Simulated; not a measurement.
**Al3Cu2: how settings move the results**

An exercise on one series of results from a longer session: the logs are not shown, and one member is left open.

Computed with an electronic-structure code (DFT PBE, scalar-relativistic, plane waves, PAW for the base; runs at other levels say so in their headings and inputs, unless a step's input says otherwise).

1 further run of the same task is left out (set aside as unsound or not needed).

## Starting point

It takes space group P-3m1 (No. 164, trigonal). The conventional cell has a = 4.092 Å, b = 4.092 Å, c = 4.993 Å, α = 90.00°, β = 90.00°, γ = 120.00°. Al (site symmetry -3m) has 6 Cu at 2.49 Å as nearest neighbours. Al (site symmetry 3m) is surrounded by 5 Cu at 2.44 to 2.55 Å and 3 Al at 2.80 Å. Around Cu (site symmetry 3m) lie 8 Al at 2.44 to 2.55 Å.

Structure file:

```cif
data_structure
_symmetry_space_group_name_H-M 'P 1'
_symmetry_Int_Tables_number 1
_cell_length_a 4.0920
_cell_length_b 4.0920
_cell_length_c 4.9928
_cell_angle_alpha 90.000
_cell_angle_beta 90.000
_cell_angle_gamma 120.000
_cell_volume 72.40
loop_
_atom_site_label
_atom_site_type_symbol
_atom_site_fract_x
_atom_site_fract_y
_atom_site_fract_z
_atom_site_occupancy
Al1 Al 0.00000 0.00000 0.00000 1
Al2 Al 0.33333 0.66667 0.34993 1
Al3 Al 0.66667 0.33333 0.65007 1
Cu1 Cu 0.33333 0.66667 0.83951 1
Cu2 Cu 0.66667 0.33333 0.16049 1
```

Source of the structure: the Materials Project (structure only). It is taken as it stands there.

## The base run, which the others are set against

input.yaml

```yaml
crystal:
  lattice:
    - [4.0919516368, 0.0, 0.0]
    - [-2.0459758184, 3.5437340685, 0.0]
    - [0.0, 0.0, 4.9927787]
  atoms:
    - { symbol: Al, position: [0.0, 0.0, 0.0] }
    - { symbol: Al, position: [0.33333333, 0.66666667, 0.34992535] }
    - { symbol: Al, position: [0.66666667, 0.33333333, 0.65007465] }
    - { symbol: Cu, position: [0.33333333, 0.66666667, 0.83951213] }
    - { symbol: Cu, position: [0.66666667, 0.33333333, 0.16048787] }
basis:
  ecutwfc: 420
kpoints:
  mp_grid: { grid: [12, 12, 8] }
hamiltonian:
  xc: pbe
scf:
  occupations: { method: gaussian, width: 0.1 }
output:
  forces: true
  stress: true
  eigenvalues: true
  populations: true
  write_density: true
  write_potential: true
  elf: true
  volumetric_format: npy
```

Its results, from an earlier run: -2972.7287 eV/atom at zero smearing, pressure 3.79 GPa, largest force 0.078 eV/Å, no gap on the mesh, in 8 SCF cycles and 9.2 s.

Set-up of the first run:

input.yaml

```yaml
crystal:
  lattice:
    - [4.0919516368, 0.0, 0.0]
    - [-2.0459758184, 3.5437340685, 0.0]
    - [0.0, 0.0, 4.9927787]
  atoms:
    - { symbol: Al, position: [0.0, 0.0, 0.0] }
    - { symbol: Al, position: [0.3333333333, 0.6666666667, 0.34992535] }
    - { symbol: Al, position: [0.6666666667, 0.3333333333, 0.65007465] }
    - { symbol: Cu, position: [0.3333333333, 0.6666666667, 0.83951213] }
    - { symbol: Cu, position: [0.6666666667, 0.3333333333, 0.16048787] }
basis:
  ecutwfc: 420
kpoints:
  mp_grid: { grid: [12, 12, 8] }
hamiltonian:
  xc: lda
scf:
  occupations: { method: gaussian, width: 0.1 }
output:
  forces: true
  stress: true
  eigenvalues: true
relax:
  adjacent_minimum: "off"
  f_tol: 0.01
  max_steps: 60
  cell: { stress_tol: 0.05 }
```

Run with:

```bash
$ dft run input.yaml --threads 1 --pin off --max-ram 2560MiB --backend cpu --events-out ev --progress --plain --runs-dir out
```

Steps of the session up to this table: Relaxing with functional LDA; Relaxing with functional PBEsol; Relaxing with functional PBE; Relaxation, functional: r2SCAN.

One table of the session follows, with a row left open; its other results are not shown here.

| functional | a (Å) | c (Å) | volume (Å³/atom) |
| --- | --- | --- | --- |
| LDA | 4.055 | 4.933 | 14.05 |
| PBEsol | ? | ? | ? |
| PBE | 4.143 | 5.040 | 14.98 |
| r2SCAN | 4.102 | 4.990 | 14.54 |

Estimate the missing values for PBEsol.

**Answer.** a (Å): 4.099; c (Å): 4.982; volume (Å³/atom): 14.50. In the column «a (Å)» it lies between LDA (4.055) and r2SCAN (4.102).

The times were taken beside other jobs on the same host; read them as orders of magnitude.

Wall-clock times with 5 atoms in the input, where recorded: LDA cell relaxation, 36 s; PBEsol cell relaxation, 36 s; PBE cell relaxation, 39 s; PBE single point, 45 s; r2SCAN cell relaxation, 64 s. They ran on one thread of Intel Xeon 6975P-C (Granite Rapids) or Intel Xeon at 2.5 GHz (Skylake/Cascade Lake). The times give a sense of scale, and aren't a controlled comparison. The machines were shared, and the program was a development build.
